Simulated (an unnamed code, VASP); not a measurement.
**Al35WN36 (W_Al) in two plane-wave programs**

Wanted: the spread between two codes on one cell, functional and k mesh. Of the first pair: The structure shown is the start of the unnamed-code relaxation below; VASP solves that cell, so the two are compared at the walk's first step.

Main program and level: unnamed code; plane waves, with VASP 6.6.1 beside it; r2SCAN.

## 1. The structure

The cell holds 72 atoms: 35 Al, 36 N and 1 W. Its edges and angles: a = 9.320 Å, b = 9.320 Å, c = 9.956 Å, α = 90.0°, β = 90.0°, γ = 120.0°. It derives from AlN (AlN (P6_3mc)). Nearest the centre at fractional (0.444, 0.556, 0.500): W72 at 0.05 Å, N40 at 1.87 Å, N56 at 1.91 Å, N52 at 1.91 Å, N55 at 1.93 Å, Al5 at 3.04 Å, Al20 at 3.07 Å, Al6 at 3.08 Å.

Structure file:

```
Al N W
1.0
     9.31957    0.00000    0.00000
    -4.65978    8.07098    0.00000
     0.00000    0.00000    9.95648
Al N W
35 36 1
Direct
  0.22667 0.11688 0.25071
  0.11598 0.22170 0.49818
  0.22836 0.11394 0.75027
  0.10572 0.22216 0.99964
  0.22731 0.45005 0.24952
  0.11627 0.55927 0.49704
  0.22181 0.44189 0.75411
  0.11167 0.55581 0.00460
  0.22047 0.77345 0.24603
  0.11226 0.88451 0.49791
  0.21812 0.77294 0.74689
  0.10604 0.88518 0.00227
  0.55207 0.10866 0.24550
  0.44147 0.22375 0.50299
  0.55345 0.10983 0.75432
  0.44797 0.22024 0.99741
  0.55367 0.44141 0.24524
  0.55548 0.44512 0.75458
  0.44490 0.55051 0.99874
  0.55630 0.78288 0.25190
  0.43869 0.88793 0.49908
  0.55819 0.78256 0.75279
  0.44782 0.89447 0.00171
  0.89013 0.11236 0.25449
  0.77534 0.22558 0.50132
  0.88711 0.11102 0.74485
  0.77458 0.22081 0.99531
  0.88771 0.44341 0.24469
  0.77748 0.55769 0.50414
  0.88443 0.43956 0.75205
  0.77971 0.55308 0.00312
  0.88411 0.77320 0.24715
  0.77733 0.89292 0.50264
  0.88860 0.77333 0.74661
  0.77990 0.89421 0.99707
  0.22645 0.10931 0.44053
  0.11332 0.22758 0.18792
  0.22661 0.11705 0.94094
  0.11718 0.22505 0.68940
  0.22587 0.44739 0.43648
  0.11332 0.55312 0.19371
  0.22556 0.44161 0.94074
  0.11220 0.55998 0.69375
  0.21634 0.77522 0.43886
  0.11410 0.88960 0.18606
  0.22237 0.77999 0.93579
  0.10535 0.88695 0.68878
  0.55211 0.11107 0.44426
  0.44717 0.21885 0.19125
  0.55501 0.11293 0.93580
  0.44034 0.22233 0.68723
  0.55509 0.44250 0.43565
  0.44355 0.55784 0.18614
  0.55808 0.44094 0.93931
  0.44931 0.55849 0.69347
  0.55150 0.77978 0.44002
  0.44553 0.88546 0.19366
  0.55116 0.77785 0.94324
  0.44723 0.89205 0.68623
  0.89014 0.10668 0.44172
  0.77856 0.22243 0.19538
  0.89315 0.11418 0.94393
  0.78326 0.22378 0.69246
  0.88829 0.44147 0.43607
  0.77271 0.55490 0.18811
  0.89370 0.44974 0.94204
  0.77485 0.55841 0.68859
  0.88622 0.78128 0.44021
  0.78266 0.89417 0.18882
  0.89098 0.77901 0.93567
  0.78140 0.89380 0.69325
  0.44597 0.56141 0.50060
```

## 2. The unnamed code: relaxation, r2SCAN

The unnamed code runs on its PAW soft_1 files.

The two programs are compared at the cell with which this relaxation starts, whose forces are those of its first step.

input.yaml reads:

```yaml
crystal:
  lattice:
    - [9.31956554, 9.0e-08, 0.0]
    - [-4.65978284, 8.07098046, 0.0]
    - [0.0, 0.0, 9.95647772]
  atoms:
    - { symbol: Al, position: [0.22222222, 0.11111111, 0.24960167] }
    - { symbol: Al, position: [0.11111111, 0.22222222, 0.49960167] }
    - { symbol: "N", position: [0.22222222, 0.11111111, 0.44039833] }
    - { symbol: "N", position: [0.11111111, 0.22222222, 0.19039833] }
    - { symbol: Al, position: [0.22222222, 0.11111111, 0.74960167] }
    - { symbol: Al, position: [0.11111111, 0.22222222, 0.99960167] }
    - { symbol: "N", position: [0.22222222, 0.11111111, 0.94039833] }
    - { symbol: "N", position: [0.11111111, 0.22222222, 0.69039833] }
    - { symbol: Al, position: [0.22222222, 0.44444444, 0.24960167] }
    - { symbol: Al, position: [0.11111111, 0.55555556, 0.49960167] }
    - { symbol: "N", position: [0.22222222, 0.44444444, 0.44039833] }
    - { symbol: "N", position: [0.11111111, 0.55555556, 0.19039833] }
    - { symbol: Al, position: [0.22222222, 0.44444444, 0.74960167] }
    - { symbol: Al, position: [0.11111111, 0.55555556, 0.99960167] }
    - { symbol: "N", position: [0.22222222, 0.44444444, 0.94039833] }
    - { symbol: "N", position: [0.11111111, 0.55555556, 0.69039833] }
    - { symbol: Al, position: [0.22222222, 0.77777778, 0.24960167] }
    - { symbol: Al, position: [0.11111111, 0.88888889, 0.49960167] }
    - { symbol: "N", position: [0.22222222, 0.77777778, 0.44039833] }
    - { symbol: "N", position: [0.11111111, 0.88888889, 0.19039833] }
    - { symbol: Al, position: [0.22222222, 0.77777778, 0.74960167] }
    - { symbol: Al, position: [0.11111111, 0.88888889, 0.99960167] }
    - { symbol: "N", position: [0.22222222, 0.77777778, 0.94039833] }
    - { symbol: "N", position: [0.11111111, 0.88888889, 0.69039833] }
    - { symbol: Al, position: [0.55555556, 0.11111111, 0.24960167] }
    - { symbol: Al, position: [0.44444444, 0.22222222, 0.49960167] }
    - { symbol: "N", position: [0.55555556, 0.11111111, 0.44039833] }
    - { symbol: "N", position: [0.44444444, 0.22222222, 0.19039833] }
    - { symbol: Al, position: [0.55555556, 0.11111111, 0.74960167] }
    - { symbol: Al, position: [0.44444444, 0.22222222, 0.99960167] }
    - { symbol: "N", position: [0.55555556, 0.11111111, 0.94039833] }
    - { symbol: "N", position: [0.44444444, 0.22222222, 0.69039833] }
    - { symbol: Al, position: [0.55555556, 0.44444444, 0.24960167] }
    - { symbol: W, position: [0.44444444, 0.55555556, 0.49960167], spin: 1.0 }
    - { symbol: "N", position: [0.55555556, 0.44444444, 0.44039833] }
    - { symbol: "N", position: [0.44444444, 0.55555556, 0.19039833] }
    - { symbol: Al, position: [0.55555556, 0.44444444, 0.74960167] }
    - { symbol: Al, position: [0.44444444, 0.55555556, 0.99960167] }
    - { symbol: "N", position: [0.55555556, 0.44444444, 0.94039833] }
    - { symbol: "N", position: [0.44444444, 0.55555556, 0.69039833] }
    - { symbol: Al, position: [0.55555556, 0.77777778, 0.24960167] }
    - { symbol: Al, position: [0.44444444, 0.88888889, 0.49960167] }
    - { symbol: "N", position: [0.55555556, 0.77777778, 0.44039833] }
    - { symbol: "N", position: [0.44444444, 0.88888889, 0.19039833] }
    - { symbol: Al, position: [0.55555556, 0.77777778, 0.74960167] }
    - { symbol: Al, position: [0.44444444, 0.88888889, 0.99960167] }
    - { symbol: "N", position: [0.55555556, 0.77777778, 0.94039833] }
    - { symbol: "N", position: [0.44444444, 0.88888889, 0.69039833] }
    - { symbol: Al, position: [0.88888889, 0.11111111, 0.24960167] }
    - { symbol: Al, position: [0.77777778, 0.22222222, 0.49960167] }
    - { symbol: "N", position: [0.88888889, 0.11111111, 0.44039833] }
    - { symbol: "N", position: [0.77777778, 0.22222222, 0.19039833] }
    - { symbol: Al, position: [0.88888889, 0.11111111, 0.74960167] }
    - { symbol: Al, position: [0.77777778, 0.22222222, 0.99960167] }
    - { symbol: "N", position: [0.88888889, 0.11111111, 0.94039833] }
    - { symbol: "N", position: [0.77777778, 0.22222222, 0.69039833] }
    - { symbol: Al, position: [0.88888889, 0.44444444, 0.24960167] }
    - { symbol: Al, position: [0.77777778, 0.55555556, 0.49960167] }
    - { symbol: "N", position: [0.88888889, 0.44444444, 0.44039833] }
    - { symbol: "N", position: [0.77777778, 0.55555556, 0.19039833] }
    - { symbol: Al, position: [0.88888889, 0.44444444, 0.74960167] }
    - { symbol: Al, position: [0.77777778, 0.55555556, 0.99960167] }
    - { symbol: "N", position: [0.88888889, 0.44444444, 0.94039833] }
    - { symbol: "N", position: [0.77777778, 0.55555556, 0.69039833] }
    - { symbol: Al, position: [0.88888889, 0.77777778, 0.24960167] }
    - { symbol: Al, position: [0.77777778, 0.88888889, 0.49960167] }
    - { symbol: "N", position: [0.88888889, 0.77777778, 0.44039833] }
    - { symbol: "N", position: [0.77777778, 0.88888889, 0.19039833] }
    - { symbol: Al, position: [0.88888889, 0.77777778, 0.74960167] }
    - { symbol: Al, position: [0.77777778, 0.88888889, 0.99960167] }
    - { symbol: "N", position: [0.88888889, 0.77777778, 0.94039833] }
    - { symbol: "N", position: [0.77777778, 0.88888889, 0.69039833] }
  host:
    repeats: [3, 3, 2]
    atoms:
      - { symbol: Al, position: [0.66666667, 0.33333333, 0.49920333] }
      - { symbol: Al, position: [0.33333333, 0.66666667, 0.99920333] }
      - { symbol: "N", position: [0.66666667, 0.33333333, 0.88079667] }
      - { symbol: "N", position: [0.33333333, 0.66666667, 0.38079667] }
basis:
  ecutwfc: 500
  xc_grid: 2
hamiltonian:
  xc: r2scan
  pseudopotentials: { kind: paw, paw: { folder: soft_1 } }
kpoints:
  mp_grid: { grid: [1, 1, 1], shift: [0.25, 0.25, 0.25] }
magnetization:
  spin_polarized: true
  initial_magnetization: 1
  spin_locking: { lock_magnetization: hard }
scf:
  occupations: { method: fixed }
  max_iter: 60
output:
  forces: true
  charged_corrections:
    epsilon: [4.49, 4.49, 4.72]
    static_epsilon: [8.15, 8.15, 9.65]
    defect_position: [0.444444, 0.555556, 0.499602]
relax:
  f_tol: 0.02
  max_steps: 80
  random_displacement: { amplitude: 0.05, seed: 3309 }
checkpoint:
  write: "../q0_M1.relax.run"
  compress: false
  write_wavefunctions: true
  write_every: 100000
```

Command:

```bash
$ dft run input.yaml --threads 8 --pin off --max-ram 15073MiB --backend cpu --events-out ev --progress --plain --runs-dir out
```

Numbers of over 12 decimals in the logs are rounded to 6 here.

The log of the run:

```text
Warning: This run holds its total moment fixed (magnetization.spin_locking.lock_magnetization: hard) and mixes its density by anderson or broyden (scf.mixing.algorithm, typed or taken by auto). Slabs with a fixed moment have converged under broyden above another state at the same moment, at the default mixing steps and at smaller ones, and under scf.lower_state_search: standard, light or off a state that such a mixer [...]
Engine: dft, aarch64-unknown-linux-gnu
Pseudopotentials: kind: paw
Pseudopotential: Al, paw, valence charge 3, recommended cutoff 500 eV (meta_gga), soft_1/Al.paw
Pseudopotential: N, paw, valence charge 5, recommended cutoff 500 eV (meta_gga), soft_1/N.paw
Pseudopotential: W, paw, valence charge 14, recommended cutoff 500 eV (meta_gga), soft_1/W.paw
Functional definition: r2SCAN
  parameter k0 = 0.174
  parameter k1 = 0.065
  parameter a1 = 4.9479
  exchange = r2scan_x(k0 = k0, k1 = k1, a1 = a1)
  correlation = r2scan_c
Crystal: 72 atoms, lattice volume = 748.907 Å³
Basis set: ecut = 500 eV, 18913 PW (Γ), exchange–correlation on 144×144×150 points (8 copies of the dense FFT grid, shifted against one another)
Bands: 222, of which v1, the nominal top of the filled ones, is band 150 counted from 1 (149 counted from 0)
Symmetry: 1 space group operations
k-points: 1
Non-local potential: Al, projectors of the file, l = 0: 2, l = 1: 2, l = 2: 1
Non-local potential: N, projectors of the file, l = 0: 2, l = 1: 2, l = 2: 1
Non-local potential: W, projectors of the file, l = 0: 3, l = 1: 2, l = 2: 2, l = 3: 1
PAW form: soft (Blöchl's): semilocal exchange-correlation on the pseudo side does not see the compensation charge
PAW frozen core: Al, regenerated for the run's functional (the file was generated under x = pbe(κ = 0.804, μ = 0.219515), c = pbe(β = 0.066725))
PAW frozen core: N, regenerated for the run's functional (the file was generated under x = pbe(κ = 0.804, μ = 0.219515), c = pbe(β = 0.066725))
PAW frozen core: W, regenerated for the run's functional (the file was generated under x = pbe(κ = 0.804, μ = 0.219515), c = pbe(β = 0.066725))
PAW one-centre angular grid: Al, 302 points (default); XC on 160 Gauss nodes
PAW one-centre angular grid: N, 302 points (default); XC on 160 Gauss nodes
PAW one-centre angular grid: W, 590 points (default); XC on 160 Gauss nodes
Initial density: superposition of atomic densities (chi_scale 0.1, normalization cell, long waves kept (reshape's long-wave potential 0.05 eV rms))
Starting moments: Σ|m| = 1 μB on 1 of 72 sites
Initial wavefunctions: pseudopotential atomic-orbital guess
Functional: x = r2scan, c = r2scan; τ floored in thin density (d = 2e-4 eV/Å³)
SCF iter   1: F=—  HF=-43310.072531 eV  |F-HF|=—  |Δ(HF+E_count)|=         —  Δρ=6.79e-2 (↑6.79e-2 ↓6.76e-2)  dr2=1.67e2  dr2_τ=4.95e0  dr2_m=1.91e-1  M=1.000 μB ∫|m|=1.094 μB  β_m=1.20  ethr=3.10e-3  ⟨swp⟩=4.5  Hψ=1444  notcnv=0  defer=137
preconditioner: auto → Resta (q_TF=auto, 2.341 Å⁻¹)  ε∞=3.4  [insulator: Δε(μ)=0.040 eV  Ē_g=15.093 eV  n_scr=162 (ndim 8)  ℏωp=23.1 eV  f_vac=0.000  ε∞_Penn≈3.4]
spin=Collinear: Resta preconditioning applied to the charge; magnetization (m = ρ↑ − ρ↓) channel mixes plain (no charge-response kernel on spin).
SCF iter   2: F=—  HF=-43277.298013 eV  |F-HF|=—  |Δ(HF+E_count)|=    3.28e1  Δρ=3.52e-2 (↑3.52e-2 ↓3.52e-2)  dr2=4.53e1  dr2_τ=3.87e-1  dr2_m=1.43e-2  M=1.000 μB ∫|m|=1.302 μB  β_m=1.20  ethr=3.10e-3  ⟨swp⟩=3.0  Hψ=769  notcnv=0  defer=141  κ⁻¹=1.0e0(r=1)
SCF iter   3: F=—  HF=-43273.033722 eV  |F-HF|=—  |Δ(HF+E_count)|=    4.26e0  Δρ=1.77e-2 (↑1.77e-2 ↓1.76e-2)  dr2=5.79e0  dr2_τ=6.35e-2  dr2_m=2.20e-2  M=1.000 μB ∫|m|=1.775 μB  β_m=1.20  ethr=3.10e-3  ⟨swp⟩=3.0  Hψ=766  notcnv=0  defer=140  κ⁻¹=6.4e-2(r=2)
SCF iter   4: F=—  HF=-43273.778794 eV  |F-HF|=—  |Δ(HF+E_count)|=   7.45e-1  Δρ=1.20e-2 (↑1.18e-2 ↓1.20e-2)  dr2=2.19e0  dr2_τ=3.12e-2  dr2_m=9.25e-3  M=1.000 μB ∫|m|=2.062 μB  β_m=1.20  ethr=1.94e-3  ⟨swp⟩=2.0  Hψ=468  notcnv=0  defer=138  κ⁻¹=6.7e-3(r=3)
SCF iter   5: F=—  HF=-43273.906956 eV  |F-HF|=—  |Δ(HF+E_count)|=   1.28e-1  Δρ=3.25e-3 (↑3.25e-3 ↓2.77e-3)  dr2=1.63e-1  dr2_τ=1.01e-2  dr2_m=1.04e-2  M=1.000 μB ∫|m|=2.269 μB  β_m=1.20  ethr=7.33e-4  ⟨swp⟩=2.5  Hψ=620  notcnv=0  defer=141  κ⁻¹=1.2e-3(r=4)
[...]
k-point 0 ↓: bands = [... 146 lower, 6.8330, 6.9331, 10.7181, 11.5861, 11.8610, 12.0964, 12.7598, 13.2270, ... 68 higher]
--- Relaxed structure (16 steps of the walk, 13 accepted, 0 SCFs on fresh bases) ---
  F+E_penalty+E_count = -43277.35458649 eV   max|allowed force component| = 1.356e-2 eV/Å
  atoms:
    - { symbol: Al, position: [0.222808, 0.111966, 0.249900] }
    - { symbol: Al, position: [0.106429, 0.216397, 0.502885] }
    - { symbol: N, position: [0.223108, 0.112098, 0.441282] }
    - { symbol: N, position: [0.110583, 0.220530, 0.188218] }
    - { symbol: Al, position: [0.222471, 0.110984, 0.750812] }
    - { symbol: Al, position: [0.111138, 0.221852, 0.998515] }
    - { symbol: N, position: [0.222123, 0.110940, 0.940664] }
    - { symbol: N, position: [0.111196, 0.221843, 0.692262] }
    - { symbol: Al, position: [0.214671, 0.441352, 0.245775] }
    - { symbol: Al, position: [0.107998, 0.555991, 0.503261] }
    - { symbol: N, position: [0.197003, 0.430064, 0.435293] }
    - { symbol: N, position: [0.110152, 0.556739, 0.188345] }
    - { symbol: Al, position: [0.225474, 0.446604, 0.748531] }
    - { symbol: Al, position: [0.111070, 0.556415, 0.998539] }
    - { symbol: N, position: [0.223532, 0.445527, 0.941494] }
    - { symbol: N, position: [0.110948, 0.555583, 0.692449] }
    - { symbol: Al, position: [0.223037, 0.777769, 0.249862] }
    - { symbol: Al, position: [0.112055, 0.888960, 0.499793] }
    - { symbol: N, position: [0.223424, 0.777533, 0.441014] }
    - { symbol: N, position: [0.111776, 0.889114, 0.191726] }
    - { symbol: Al, position: [0.222625, 0.778298, 0.750550] }
    - { symbol: Al, position: [0.111560, 0.889316, 1.001013] }
    - { symbol: N, position: [0.222109, 0.778756, 0.940359] }
    - { symbol: N, position: [0.111847, 0.889052, 0.690184] }
    - { symbol: Al, position: [0.555256, 0.111719, 0.250345] }
    - { symbol: Al, position: [0.445441, 0.219406, 0.503353] }
    - { symbol: N, position: [0.555526, 0.111344, 0.440689] }
    - { symbol: N, position: [0.444147, 0.221615, 0.189281] }
    - { symbol: Al, position: [0.556876, 0.112159, 0.751240] }
    - { symbol: Al, position: [0.444603, 0.222716, 0.999224] }
    - { symbol: N, position: [0.556418, 0.112355, 0.940960] }
    - { symbol: N, position: [0.444618, 0.221548, 0.692642] }
    - { symbol: Al, position: [0.558809, 0.441997, 0.250295] }
    - { symbol: W, position: [0.439728, 0.560092, 0.462368] }
    - { symbol: N, position: [0.566550, 0.434653, 0.439228] }
    - { symbol: N, position: [0.444753, 0.556038, 0.199588] }
    - { symbol: Al, position: [0.554871, 0.445899, 0.747841] }
    - { symbol: Al, position: [0.444877, 0.556025, 1.002483] }
    - { symbol: N, position: [0.555097, 0.445806, 0.941089] }
    - { symbol: N, position: [0.445093, 0.555680, 0.686601] }
    - { symbol: Al, position: [0.559395, 0.786066, 0.246142] }
    - { symbol: Al, position: [0.445107, 0.892731, 0.503219] }
    - { symbol: N, position: [0.570938, 0.803699, 0.435476] }
    - { symbol: N, position: [0.444009, 0.890534, 0.188374] }
    - { symbol: Al, position: [0.554211, 0.775353, 0.748405] }
    - { symbol: Al, position: [0.444444, 0.889724, 0.998557] }
    - { symbol: N, position: [0.555309, 0.777298, 0.941406] }
    - { symbol: N, position: [0.445340, 0.889941, 0.692418] }
    - { symbol: Al, position: [0.889408, 0.111301, 0.250024] }
[...]
- { symbol: Al, position: [0.889004, 0.445535, 0.250314] }
    - { symbol: Al, position: [0.781669, 0.555592, 0.503379] }
    - { symbol: N, position: [0.889515, 0.445342, 0.440678] }
    - { symbol: N, position: [0.779230, 0.556799, 0.189266] }
    - { symbol: Al, position: [0.888690, 0.443962, 0.751280] }
    - { symbol: Al, position: [0.778175, 0.556300, 0.999229] }
    - { symbol: N, position: [0.888461, 0.444394, 0.940993] }
    - { symbol: N, position: [0.779297, 0.556179, 0.692695] }
    - { symbol: Al, position: [0.888921, 0.778092, 0.249920] }
    - { symbol: Al, position: [0.784354, 0.894355, 0.502901] }
    - { symbol: N, position: [0.888945, 0.777876, 0.441316] }
    - { symbol: N, position: [0.780235, 0.890174, 0.188209] }
    - { symbol: Al, position: [0.889923, 0.778375, 0.750814] }
    - { symbol: Al, position: [0.778938, 0.889648, 0.998516] }
    - { symbol: N, position: [0.889959, 0.778753, 0.940644] }
    - { symbol: N, position: [0.778988, 0.889546, 0.692291] }
```

Wall time 4.7 min (8 threads of Arm Neoverse V1, shared host); peak memory 2.8 GiB.

Reading the cycles: dr2 is the Hartree energy of the density residual (eV), the measure of convergence; HF is the Harris–Foulkes estimate of the energy, which meets the free energy F at convergence.

[end of part 1 of 2]

[Lines on the potential files, build, host, timing and source positions are cut from VASP's logs without a mark.]

[Logs are printed without paths, hosts, clocks, repeated set-up lines and the standing remarks that a program may print on its own settings, such as how far it seeks lower states.]

[Hosts, paths, dates, database ids (printed as entryN), source tags and the programs' standing remarks are cut or masked in the printed files.]

[VASP runs that did not converge can be left out without a line of their own.]
